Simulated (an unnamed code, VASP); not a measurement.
## One calculation of Ba2HfO4, two programs

```
Ba Hf O
1.0
    -2.09867    2.09867    6.76476
     2.09867   -2.09867    6.76476
     2.09867    2.09867   -6.76476
Ba Hf O
2 1 4
Direct
  0.35243 0.35243 0.00000
  0.64757 0.64757 0.00000
  0.00000 0.00000 0.00000
  0.50000 0.00000 0.50000
  0.00000 0.50000 0.50000
  0.15666 0.15666 0.00000
  0.84334 0.84334 0.00000
```

Alike in both runs: functional PBE; k mesh 8 × 8 × 8; occupations gaussian, width 0.02 eV; no spin polarisation.

The unnamed code relaxed the structure, and its values are those at the end. VASP's run is a single point on that final structure, the one shown.

```csv
,VASP,unnamed code
version,VASP 6.6.1,unnamed code
potentials or method,"VASP PAW PBE potentials, release 64 (Ba_sv, Hf_pv, O)","scalar-relativistic, plane waves, PAW"
plane-wave cutoff (eV),520,420
valence electrons in the cell,54,70
```

The unnamed code gave:

```
gap on the k mesh at the Fermi level (eV) : 3.49
least direct gap on the mesh (eV)         : 3.65
pressure (GPa)                            : 0.0
rms of the force components (eV/Å)        : 0.003
```

Problem. Estimate VASP's values.

Solution. gap on the k mesh at the Fermi level (eV): 3.47; least direct gap on the mesh (eV): 3.67; pressure (GPa): 0.2; rms of the force components (eV/Å): 0.068.

The two sets of potentials don't hold the same shells in valence.

Caveats: spin-orbit coupling is left out, which moves the levels of the heavy elements. A k mesh can miss the band edges.

Run times:

|  | unnamed code | VASP |
| --- | --- | --- |
| wall time | 158 s | not given |
| run on | 1 thread | 1 core |
| processor | Intel Xeon at 2.5 GHz (Skylake/Cascade Lake) | Intel Xeon 6975P-C (Granite Rapids) |
| launch command | `dft run input.yaml --threads 1 --pin off --max-ram 2560MiB --backend cpu --events-out ev --progress --plain --runs-dir out` | `mpirun -np 1 vasp_std > vasp.out` |

Each run was timed once on a host shared with other jobs, which can slow it. The unnamed code's time covers its whole relaxation, of 2 steps. The unnamed code was a development build.
